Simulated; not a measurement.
## BaHg: the effect of target pressure

The system is BaHg.

```xyz
2
Lattice="4.1788 0.0000 0.0000 0.0000 4.1788 0.0000 0.0000 0.0000 4.1788" Properties=species:S:1:pos:R:3 pbc="T T T"
Hg    2.0894    2.0894    2.0894
Ba    0.0000    0.0000    0.0000
```

The cell comes from a database or a generator and needn't be the stable form of this composition.

Alike in all runs:

| Property | Result |
| --- | --- |
| Program | unnamed code |
| Task | relaxation of cell and atoms |
| Functional | r2SCAN |
| Potentials or basis | built-in PAW |
| Cutoff | 500 eV (not typed: the program's choice for these potentials) |
| k mesh | 7 × 7 × 7 |
| Occupations | fermi-dirac, width 0.05 eV |
| Spin | no spin polarisation |

Each run relaxes the cell or the atoms first.

| target pressure | relaxed volume (Å³/atom) |
| --- | --- |
| 0 GPa | ? |
| 2 GPa | 33.93 |
| 5 GPa | 31.57 |
| 10 GPa | 28.94 |
| 20 GPa | 25.74 |
| 30 GPa | 23.72 |

Problem. What does the run with target pressure 0 GPa give?

Solution. Relaxed volume 36.17 Å³/atom.

Worked out: In Murnaghan's law V^(-B') rises as a straight line in P. The other rows fit best with B' = 3.8, V0 = 36.04 Å³/atom and B0 = 29 GPa, which gives 36.04 Å³/atom at 0 GPa, against the run's 36.17.

Caveats: the plane-wave basis is chosen anew once the cell has moved, so the energies of steps on either side of that aren't comparable; the PAW data sets come from PBE, with cores solved anew for the run's functional, which leaves a small shift of forces and pressure; the volume moved by over 15 % (some runs).

Run times: 6 timed runs behind this (r2SCAN cell relaxation; inputs of 2 atoms) took 8.1 to 14 s of wall time each (median 11 s), on 2 threads of Intel Xeon Platinum 8259CL (Skylake/Cascade Lake). Launch command: `dft run input.yaml --threads 2 --pin off --max-ram 5632MiB --backend cpu --events-out ev --progress --plain --runs-dir out`. The hosts were shared, so the times are rough. The program was a development build.
